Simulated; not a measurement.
Crystal: YbS.

```xyz
2
Lattice="0.0000 2.8385 2.8385 2.8385 0.0000 2.8385 2.8385 2.8385 0.0000" Properties=species:S:1:pos:R:3 pbc="T T T"
Yb    2.8385    2.8385    2.8385
S     0.0000    0.0000    0.0000
```

* Program: an electronic-structure code
* Task: relaxation of cell and atoms
* Functional: PBEsol
* Potentials or basis: built-in PAW
* Cutoff: 420 eV (not typed: the program's choice for these potentials)
* k mesh: 8 × 8 × 8
* Occupations: fermi-dirac, width 0.05 eV
* Spin: collinear spin, ferromagnetic start
* Starting moments: [1.0, 0.0] μB

At the start: volume 22.87 Å³/atom.

Question: Where does the relaxation end?

Answer: It ends after 7 steps and the volume is 20.42 Å³/atom (-10.7 %); space group Fm-3m (No. 225, to 0.05 Å); moment 0.00 μB per cell.

The path:
```csv
step,energy change (eV),largest force (eV/Å),volume (Å³)
1,0.0000,0.0000,45.74
2,-0.0950,0.0000,39.37
3,-0.1068,0.0000,41.16
4,-0.1074,0.0000,40.87
5,-0.1066,0.0000,40.87
6,-0.1066,0.0000,40.84
7,-0.1066,0.0000,40.84
```

Final structure:
```cif
data_structure
_symmetry_space_group_name_H-M 'P 1'
_symmetry_Int_Tables_number 1
_cell_length_a 3.8655
_cell_length_b 3.8655
_cell_length_c 3.8655
_cell_angle_alpha 60.000
_cell_angle_beta 60.000
_cell_angle_gamma 60.000
_cell_volume 40.84
loop_
_atom_site_label
_atom_site_type_symbol
_atom_site_fract_x
_atom_site_fract_y
_atom_site_fract_z
_atom_site_occupancy
Yb1 Yb 0.50000 0.50000 0.50000 1
S1 S 0.00000 0.00000 0.00000 1
```

Caveat: the plane-wave basis is chosen anew once the cell has moved, so the energies of steps on either side of that aren't comparable; the volume moved by -11 % from the deposited cell, more than functionals usually miss; without U or exact exchange the f levels are misplaced, which can close gaps and shift moments and volumes; the PAW data sets come from PBE, with cores solved anew for the run's functional, which leaves a small shift of forces and pressure; the starting moments weren't kept.

Cost: the PBEsol cell relaxation behind this (2 atoms in its input) took 13 s of wall time on 2 threads of Arm Neoverse V2, with a peak memory of 0.37 GiB. The command was `dft run input.yaml --threads 2 --pin off --max-ram 5632MiB --backend cpu --events-out ev --progress --plain --runs-dir out`. The host was shared with other jobs. The program was a development build.
